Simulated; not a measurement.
# SnP: a relaxation

Wanted: a converged relaxation for SnP, and a check of what comes out. The structure is shown as the input types it.

Computed with an electronic-structure code (DFT, PBEsol, PAW with the program's default frozen-core files, scalar-relativistic; relaxation of cell and atoms, unless a step's input says otherwise).

**1. Starting point**

Symmetry: I4mm, No. 107, tetragonal system. The conventional cell has a = 2.027 Å, b = 2.027 Å, c = 3.155 Å, α = 90.00°, β = 90.00°, γ = 90.00°. Sn (site symmetry 4mm) is surrounded by 6 P at 1.35 to 1.80 Å. P (site symmetry 4mm) is surrounded by 6 Sn at 1.35 to 1.80 Å.

Coordinates:

```cif
data_structure
_symmetry_space_group_name_H-M 'I4mm'
_symmetry_Int_Tables_number 107
_cell_length_a 2.0273
_cell_length_b 2.0273
_cell_length_c 3.1555
_cell_angle_alpha 90.000
_cell_angle_beta 90.000
_cell_angle_gamma 90.000
_cell_volume 12.97
loop_
_atom_site_label
_atom_site_type_symbol
_atom_site_symmetry_multiplicity
_atom_site_Wyckoff_symbol
_atom_site_fract_x
_atom_site_fract_y
_atom_site_fract_z
_atom_site_occupancy
Sn1 Sn 2 a 0.00000 0.00000 0.00000 1
P1 P 2 a 0.00000 0.00000 0.42800 1
```

**2. The calculation**

The input, input.yaml:

```yaml
crystal:
  lattice:
    - [-1.01363854, 1.01363854, 1.57774123]
    - [1.01363854, -1.01363854, 1.57774123]
    - [1.01363854, 1.01363854, -1.57774123]
  atoms:
    - { symbol: Sn, position: [0.0, 0.0, 0.0] }
    - { symbol: P, position: [0.428, 0.428, 0.0] }
kpoints:
  mp_grid: { grid: [14, 14, 14] }
scf:
  occupations: { method: fermi_dirac, width: 0.1 }
  max_iter: 50
hamiltonian:
  xc: pbesol
  pseudopotentials: { kind: paw }
relax:
  f_tol: 0.002
  max_steps: 80
  cell: {}
output:
  forces: true
  stress: true
```

Started as:

```console
$ dft run input.yaml --threads 1 --pin off --max-ram 3072MiB --backend cpu --events-out ev --progress --plain --runs-dir out
```

What happens when this is run?

This run ends as converged. It gives a force component of 34 eV/Å at the first step, which is large; a structure far from rest gives such values too, whatever the setting.

A unit slip has squeezed all distances to about half. The shortest distance in the input is 1.35 Å, between atoms 1 (Sn) and 2 (P).

What to do: give the lengths in the unit that the input reads.

Of two timed runs behind this (inputs of 2 atoms), the shorter took 70 s of wall time and the longer 3.5 min, on one thread of Arm Neoverse V1. Among them: PBEsol relaxation, 70 s. The hosts were shared with other jobs. The program was a development build.
